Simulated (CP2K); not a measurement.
# Gd (Im-3m) in CP2K: equation of state

How stiff is Gd in PBE, and what volume does it want? The cell is scaled to several volumes.

All numbers are computed with CP2K 2026.2; they aren't measurements. Logs are shortened: lines on timing, memory, paths and dates and some standing lists are left out, and cuts for length are marked.

## 1. The structure

The structure is cubic, space group Im-3m (No. 229). Conventional cell: a = 4.050 Å, b = 4.050 Å, c = 4.050 Å, α = 90.00°, β = 90.00°, γ = 90.00°. Around Gd (site symmetry m-3m) lie 8 Gd at 3.51 Å.

This isn't the form of Gd at room conditions, which is hcp.

## 2. Single point, PBE, collinear spin, ferromagnetic start, 33.22 Å³/atom

Contents of gd_eos.inp:

```
&GLOBAL
  PROJECT gd_eos
  RUN_TYPE ENERGY_FORCE
  PRINT_LEVEL LOW
&END GLOBAL
&FORCE_EVAL
  METHOD QS
  STRESS_TENSOR ANALYTICAL
  &DFT
    BASIS_SET_FILE_NAME BASIS_MOLOPT_UCL
    POTENTIAL_FILE_NAME GTH_POTENTIALS
    UKS T
    MULTIPLICITY 9
    &MGRID
      CUTOFF 450
      REL_CUTOFF 60
      NGRIDS 4
    &END MGRID
    &QS
      METHOD GPW
      EPS_DEFAULT 1.0E-10
    &END QS
    &KPOINTS
      SCHEME MONKHORST-PACK 9 9 9
      GAMMA_CENTERED T
      SYMMETRY T
      SYMMETRY_BACKEND SPGLIB
    &END KPOINTS
    &SCF
      SCF_GUESS ATOMIC
      EPS_SCF 1.0E-6
      MAX_SCF 150
      ADDED_MOS 13 21
      CHOLESKY OFF
      EPS_EIGVAL 1.0E-7
      &DIAGONALIZATION ON
        ALGORITHM STANDARD
      &END DIAGONALIZATION
      &MIXING ON
        METHOD BROYDEN_MIXING
        ALPHA 0.2
        BETA 1.5
        NBUFFER 10
      &END MIXING
      &SMEAR ON
        METHOD FERMI_DIRAC
        ELECTRONIC_TEMPERATURE [K] 580.226
      &END SMEAR
    &END SCF
    &XC
      &XC_FUNCTIONAL PBE
      &END XC_FUNCTIONAL
    &END XC
    &PRINT
      &KPOINTS ON
      &END KPOINTS
      &MULLIKEN ON
      &END MULLIKEN
      &MO ON
        ENERGIES T
        OCCUPATION_NUMBERS T
        &EACH
          QS_SCF 0
        &END EACH
        ADD_LAST NUMERIC
      &END MO
    &END PRINT
  &END DFT
  &SUBSYS
    &CELL
      A 3.5074028853 0.0000000000 0.0000000000
      B -1.1691342951 3.3068111528 0.0000000000
      C -1.1691342951 -1.6534055764 2.8637824638
      PERIODIC XYZ
    &END CELL
    &COORD
      SCALED
      Gd  0.0000000000 0.0000000000 0.0000000000
    &END COORD
    &KIND Gd
      BASIS_SET DZVP-MOLOPT-SR-GTH-q18
      POTENTIAL GTH-PBE-q18
      MAGNETIZATION 7.0
    &END KIND
    &PRINT
      &ATOMIC_COORDINATES ON
      &END ATOMIC_COORDINATES
      &CELL ON
      &END CELL
    &END PRINT
  &END SUBSYS
  &PRINT
    &FORCES ON
    &END FORCES
    &STRESS_TENSOR ON
    &END STRESS_TENSOR
  &END PRINT
&END FORCE_EVAL
```

Potentials or basis: GTH_POTENTIALS Gd GTH-PBE-q18; DZVP-MOLOPT-SR-GTH basis.

Launch:

```
$ OMP_NUM_THREADS=4 cp2k.psmp -i gd_eos.inp -o gd_eos.out
```

gd_eos.out:

```text

 CP2K| version string:                                       CP2K version 2026.2
 CP2K| Input file name                                                gd_eos.inp

 GLOBAL| Force Environment number                                              1
 GLOBAL| Basis set file name                                    BASIS_MOLOPT_UCL
 GLOBAL| Potential file name                                      GTH_POTENTIALS
 GLOBAL| MM Potential file name                                     MM_POTENTIAL
 GLOBAL| Coordinate file name                                      __STD_INPUT__
 GLOBAL| Method name                                                        CP2K
 GLOBAL| Project name                                                     gd_eos
 GLOBAL| Run type                                                   ENERGY_FORCE
 GLOBAL| FFT library                                                       FFTW3
[... 5 lines left out ...]
 GLOBAL| Global print level                                                  LOW
 GLOBAL| Total number of message passing processes                             1
 GLOBAL| Number of threads for this process                                    4
 GLOBAL| CPU model name                                                  UNKNOWN

 CELL| Volume [angstrom^3]:                                            33.215063
 CELL| Vector a [angstrom]:       3.507     0.000     0.000   |a| =     3.507403
 CELL| Vector b [angstrom]:      -1.169     3.307     0.000   |b| =     3.507403
 CELL| Vector c [angstrom]:      -1.169    -1.653     2.864   |c| =     3.507403
 CELL| Angle (b,c), alpha [degree]:                                   109.471221
 CELL| Angle (a,c), beta  [degree]:                                   109.471221
 CELL| Angle (a,b), gamma [degree]:                                   109.471221
 CELL| Numerically orthorhombic:                                              NO
 CELL| Periodicity                                                           XYZ

 CELL_REF| Volume [angstrom^3]:                                        33.215063
 CELL_REF| Vector a [angstrom     3.507     0.000     0.000   |a| =     3.507403
 CELL_REF| Vector b [angstrom    -1.169     3.307     0.000   |b| =     3.507403
 CELL_REF| Vector c [angstrom    -1.169    -1.653     2.864   |c| =     3.507403
 CELL_REF| Angle (b,c), alpha [degree]:                               109.471221
 CELL_REF| Angle (a,c), beta  [degree]:                               109.471221
 CELL_REF| Angle (a,b), gamma [degree]:                               109.471221
 CELL_REF| Numerically orthorhombic:                                          NO
 CELL_REF| Periodicity                                                       XYZ

[... 8 lines left out ...]
 TOTAL NUMBERS AND MAXIMUM NUMBERS

  Total number of            - Atomic kinds:                                   1
                             - Atoms:                                          1
                             - Shell sets:                                     1
                             - Shells:                                        10
                             - Primitive Cartesian functions:                  7
                             - Cartesian basis functions:                     56
                             - Spherical basis functions:                     42

  Maximum angular momentum of- Orbital basis functions:                        4
                             - Local part of the GTH pseudopotential:          2
                             - Non-local part of the GTH pseudopotential:      3

 MODULE QUICKSTEP: ATOMIC COORDINATES IN ANGSTROM

   Atom Kind Element         X             Y             Z       Z(eff)     Mass
      1    1 Gd   64      0.000000      0.000000      0.000000  18.0000 157.2500

 SCF PARAMETERS         Density guess:                                    ATOMIC
                        --------------------------------------------------------
                        max_scf:                                             150
                        max_scf_history:                                       0
                        max_diis:                                              4
[... 5 lines left out ...]
                        --------------------------------------------------------
                        level_shift [a.u.]:                             0.000000
                        added MOs                                        13   21
                        --------------------------------------------------------
                        Mixing method:                            BROYDEN_MIXING
[... 11 lines left out ...]
 *******************************************************************************
 BRILLOUIN| K-point scheme                                        Monkhorst-Pack
 BRILLOUIN| K-Point grid                                             9    9    9
 BRILLOUIN| Gamma-centered k-point mesh                                     ON
 BRILLOUIN| K-point symmetry accuracy                               0.100000E-05
 BRILLOUIN| K-Point point group symmetrization                                ON
 BRILLOUIN| Symmetry backend                                             SPGLIB
 BRILLOUIN| Symmetry reduction method                                    SPGLIB
 BRILLOUIN| Wavefunction type                                            COMPLEX
 BRILLOUIN| List of Kpoints [2 Pi/Bohr]                                       35
 BRILLOUIN| Number           Weight            X              Y              Z
 BRILLOUIN|     1           0.01097       -0.44444       -0.44444       -0.44444
 BRILLOUIN|     2           0.03292       -0.44444       -0.44444       -0.33333
 BRILLOUIN|     3           0.03292       -0.44444       -0.44444       -0.22222
 BRILLOUIN|     4           0.03292       -0.44444       -0.44444       -0.11111
 BRILLOUIN|     5           0.00823       -0.44444       -0.44444        0.44444
 BRILLOUIN|     6           0.03292       -0.44444       -0.33333       -0.33333
[... 27 lines left out ...]
 BRILLOUIN|    34           0.01646       -0.11111        0.00000        0.00000
 BRILLOUIN|    35           0.00137        0.00000        0.00000        0.00000
 *******************************************************************************

 Extrapolation method: initial_guess

 Spin 1

 Number of electrons:                                                         13
 Number of occupied orbitals:                                                 13
 Number of molecular orbitals:                                                26

 Spin 2

 Number of electrons:                                                          5
 Number of occupied orbitals:                                                  5
 Number of molecular orbitals:                                                26

 Number of orbital functions:                                                 42
 Number of independent orbital functions:                                     42

 SCF WAVEFUNCTION OPTIMIZATION

  Step     Update method      Time    Convergence         Total energy    Change
  ------------------------------------------------------------------------------
     1 NoMix/Diag. 0.20E+00   13.4     1.16448531      -108.0748800549 -1.08E+02
     2 Broy./Diag. 0.20E+00   11.7     0.00921673      -110.0060288848 -1.93E+00
     3 Broy./Diag. 0.20E+00   12.0     0.03527149      -108.8319404972  1.17E+00
     4 Broy./Diag. 0.20E+00   10.7     0.00893015      -107.9436876723  8.88E-01
     5 Broy./Diag. 0.20E+00   10.5     0.00504768      -107.9187528812  2.49E-02
     6 Broy./Diag. 0.20E+00   10.2     0.00493908      -107.9723183792 -5.36E-02
     7 Broy./Diag. 0.20E+00   10.4     0.00175940      -107.9719657429  3.53E-04
     8 Broy./Diag. 0.20E+00   10.5     0.00105653      -107.9639909086  7.97E-03
     9 Broy./Diag. 0.20E+00   11.1     0.00020800      -107.9676396051 -3.65E-03
    10 Broy./Diag. 0.20E+00   10.6     0.00075509      -107.9619606101  5.68E-03
    11 Broy./Diag. 0.20E+00   11.2     0.00007118      -107.9619735596 -1.29E-05
    12 Broy./Diag. 0.20E+00   10.8     0.00006426      -107.9619549331  1.86E-05
    13 Broy./Diag. 0.20E+00   10.7     0.00004139      -107.9620316588 -7.67E-05
    14 Broy./Diag. 0.20E+00   10.4     0.00006103      -107.9621115142 -7.99E-05
    15 Broy./Diag. 0.20E+00   10.6     0.00003975      -107.9621293471 -1.78E-05
    16 Broy./Diag. 0.20E+00   10.8     0.00000726      -107.9621328156 -3.47E-06
    17 Broy./Diag. 0.20E+00   10.8     0.00001043      -107.9621758648 -4.30E-05
    18 Broy./Diag. 0.20E+00   10.8     0.00000230      -107.9621440424  3.18E-05
    19 Broy./Diag. 0.20E+00   10.7     0.00000186      -107.9621261763  1.79E-05
    20 Broy./Diag. 0.20E+00   10.7     0.00000084      -107.9621122997  1.39E-05

  *** SCF run converged in    20 steps ***

  Electronic density on regular grids:        -17.9999999554        0.0000000446
  Core density on regular grids:               17.9999999987       -0.0000000013
  Total charge density on r-space grids:        0.0000000433
  Total charge density g-space grids:           0.0000000433

  Overlap energy of the core charge distribution:               0.00000000000000
  Self energy of the core charge distribution:               -175.33920035016254
  Core Hamiltonian energy:                                     56.24325291365063
  Hartree energy:                                              23.50902266874533
  Exchange-correlation energy:                                -12.37461080646511
  Electronic entropic energy:                                  -0.00057672270257
  Fermi energy:                                                 0.31161972085947

  Total energy:                                              -107.96211229973720
  Total energy (extrapolated to T->0):                       -107.96182393838592

 MO| ALPHA EIGENVALUES AND OCCUPATION NUMBERS FOR K POINT 1
 MO|
 MO|  Index      Eigenvalue [a.u.]        Eigenvalue [eV]             Occupation
 MO|      1              -1.373278             -37.368783               1.000000
 MO|      2              -0.543601             -14.792147               1.000000
 MO|      3              -0.543601             -14.792138               1.000000
 MO|      4              -0.540055             -14.695654               1.000000
 MO|      5               0.047512               1.292872               1.000000
 MO|      6               0.049831               1.355971               1.000000
[... 18 lines left out ...]
 MO|     25               1.286493              35.007256               0.000000
 MO|     26               1.286493              35.007268               0.000000
[... 234 lines left out ...]
 MO|      5               0.047312               1.287422               1.000000
 MO|      6               0.049786               1.354755               1.000000
[... 18 lines left out ...]
 MO|     25               1.284888              34.963585               0.000000
 MO|     26               1.344756              36.592659               0.000000
 MO| Sum:                                                              13.000000
 MO| E(Fermi):            0.311620 a.u.          8.479604 eV
 MO| Band gap:            0.228276 a.u.          6.211698 eV

 MO| BETA EIGENVALUES AND OCCUPATION NUMBERS FOR K POINT 5
 MO|
 MO|  Index      Eigenvalue [a.u.]        Eigenvalue [eV]             Occupation
 MO|      1              -1.182754             -32.184366               1.000000
 MO|      2              -0.426036             -11.593024               1.000000
 MO|      3              -0.425290             -11.572724               1.000000
 MO|      4              -0.425281             -11.572492               1.000000
 MO|      5               0.272353               7.411107               1.000000
 MO|      6               0.274075               7.457967               1.000000
[... 18 lines left out ...]
 MO|     25               1.346538              36.641157               0.000000
 MO|     26               1.393940              37.931042               0.000000
[... 107 lines left out ...]
 MO|      6               0.336753               9.163508               0.000001
[... 18 lines left out ...]
 MO|     25               1.291996              35.156995               0.000000
 MO|     26               1.333733              36.292719               0.000000
 MO| Sum:                                                               4.999903
 MO| E(Fermi):            0.311620 a.u.          8.479604 eV

 [... the levels of further k-points ...]

  Integrated spin density:                                          7.9065241217
  Integrated absolute spin density:                                 7.9065252067

 !-----------------------------------------------------------------------------!
                     Mulliken Population Analysis

 #  Atom  Element  Kind  Atomic population (alpha,beta) Net charge  Spin moment
       1     Gd       1        12.953262     5.046738    -0.000000     7.906524
 # Total charge and spin       12.953262     5.046738    -0.000000     7.906524

 !-----------------------------------------------------------------------------!

 ENERGY| Total FORCE_EVAL ( QS ) energy [hartree]           -107.962111207061298

 FORCES| Atomic forces [hartree/bohr]
 FORCES|   Atom     x               y               z               |f|
 FORCES|      1 -5.86205379E-14 -1.45474728E-14  1.69259020E-14   6.27254540E-14
 FORCES| Sum    -5.86205379E-14 -1.45474728E-14  1.69259020E-14
 FORCES| Total atomic force                                       6.27254540E-14

 STRESS| Analytical stress tensor [bar]
 STRESS|                        x                   y                   z
 STRESS|      x        3.02964687045E+03  -2.88315323643E+02  -4.94227200224E+02
 STRESS|      y       -2.88315323643E+02   2.82437494493E+03  -7.10900945427E+02
 STRESS|      z       -4.94227200224E+02  -7.10900945427E+02   2.00669353657E+03
 STRESS| 1/3 Trace                                             2.62023845065E+03
 STRESS| Determinant                                           1.45805812970E+10

 STRESS| Eigenvectors and eigenvalues of the analytical stress tensor [bar]
 STRESS|                        1                   2                   3
 STRESS| Eigenvalues   1.39515797533E+03   3.22932336195E+03   3.23623401467E+03
 STRESS|      x           0.330403213041      0.900489227726      0.282759381032
 STRESS|      y           0.472934564556      0.101308450606     -0.875253960565
 STRESS|      z           0.816802677800     -0.422913405540      0.392399843213
```

It took 4.2 min on 4 threads of Arm Neoverse V1, shared host; peak memory 0.52 GiB.

What came out:

```
Free energy     : -2937.7985 eV
Pressure        : 0.3 GPa
Net moment      : 7.91 μB per cell
Absolute moment : 7.91 μB per cell
Site moments    : Gd +7.91 μB
```

Caveat: spin-orbit coupling is left out, which moves the levels of the heavy elements; the basis of atomic orbitals isn't converged, which shifts pressures, moduli and gaps.

## 3. Single point, PBE, collinear spin, ferromagnetic start, 32.55 Å³/atom (volume scaled by 0.98)

gd_eos.inp, as its differences from that of step 2:

```diff
@@ -13,2 +13,3 @@
     MULTIPLICITY 9
+    WFN_RESTART_FILE_NAME previous-RESTART.kp
     &MGRID
@@ -29,3 +30,3 @@
     &SCF
-      SCF_GUESS ATOMIC
+      SCF_GUESS RESTART
       EPS_SCF 1.0E-6
@@ -70,5 +71,5 @@
     &CELL
-      A 3.5074028853 0.0000000000 0.0000000000
-      B -1.1691342951 3.3068111528 0.0000000000
-      C -1.1691342951 -1.6534055764 2.8637824638
+      A 3.4838625593 0.0000000000 0.0000000000
+      B -1.1612875198 3.2846171206 0.0000000000
+      C -1.1612875198 -1.6423085603 2.8445618681
       PERIODIC XYZ
```

Potentials or basis: GTH_POTENTIALS Gd GTH-PBE-q18; DZVP-MOLOPT-SR-GTH basis.

Launch:

```
$ OMP_NUM_THREADS=4 cp2k.psmp -i gd_eos.inp -o gd_eos.out
```

It took 2.6 min on 4 threads of Arm Neoverse V1, shared host; peak memory 0.53 GiB.

The run converged. Its results:

```
Free energy     : -2937.7958 eV
Pressure        : 1.0 GPa
Net moment      : 7.90 μB per cell
Absolute moment : 7.90 μB per cell
Site moments    : Gd +7.90 μB
```

Caveat: spin-orbit coupling is left out, which moves the levels of the heavy elements; the basis of atomic orbitals isn't converged, which shifts pressures, moduli and gaps.

## 4. Single point, PBE, collinear spin, ferromagnetic start, 33.88 Å³/atom (volume scaled by 1.02)

gd_eos.inp, as its differences from that of step 3:

```diff
@@ -71,5 +71,5 @@
     &CELL
-      A 3.4838625593 0.0000000000 0.0000000000
-      B -1.1612875198 3.2846171206 0.0000000000
-      C -1.1612875198 -1.6423085603 2.8445618681
+      A 3.5306313959 0.0000000000 0.0000000000
+      B -1.1768771320 3.3287112026 0.0000000000
+      C -1.1768771320 -1.6643556013 2.8827484633
       PERIODIC XYZ
```

Launch:

```
$ OMP_NUM_THREADS=4 cp2k.psmp -i gd_eos.inp -o gd_eos.out
```

It took 2.7 min on 4 threads of Arm Neoverse V1, shared host; peak memory 0.52 GiB.

Results (log left out):

```
Free energy     : -2937.7980 eV
Pressure        : -0.5 GPa
Net moment      : 7.92 μB per cell
Absolute moment : 7.92 μB per cell
Site moments    : Gd +7.92 μB
```

Caveat: spin-orbit coupling is left out, which moves the levels of the heavy elements; the basis of atomic orbitals isn't converged, which shifts pressures, moduli and gaps.

## 5. Single point, PBE, collinear spin, ferromagnetic start, 31.89 Å³/atom (volume scaled by 0.96)

gd_eos.inp, as its differences from that of step 4:

```diff
@@ -71,5 +71,5 @@
     &CELL
-      A 3.5306313959 0.0000000000 0.0000000000
-      B -1.1768771320 3.3287112026 0.0000000000
-      C -1.1768771320 -1.6643556013 2.8827484633
+      A 3.4599997381 0.0000000000 0.0000000000
+      B -1.1533332460 3.2621190370 0.0000000000
+      C -1.1533332460 -1.6310595185 2.8250779562
       PERIODIC XYZ
```

Launch:

```
$ OMP_NUM_THREADS=4 cp2k.psmp -i gd_eos.inp -o gd_eos.out
```

It took 3.3 min on 4 threads of Arm Neoverse V1, shared host; peak memory 0.54 GiB.

It converged, with:

- Free energy: -2937.7897 eV
- Pressure: 1.9 GPa
- Net moment: 7.89 μB per cell
- Absolute moment: 7.89 μB per cell
- Site moments: Gd +7.89 μB

Caveat: spin-orbit coupling is left out, which moves the levels of the heavy elements; the basis of atomic orbitals isn't converged, which shifts pressures, moduli and gaps.

(Continued in part 2 of 2.)
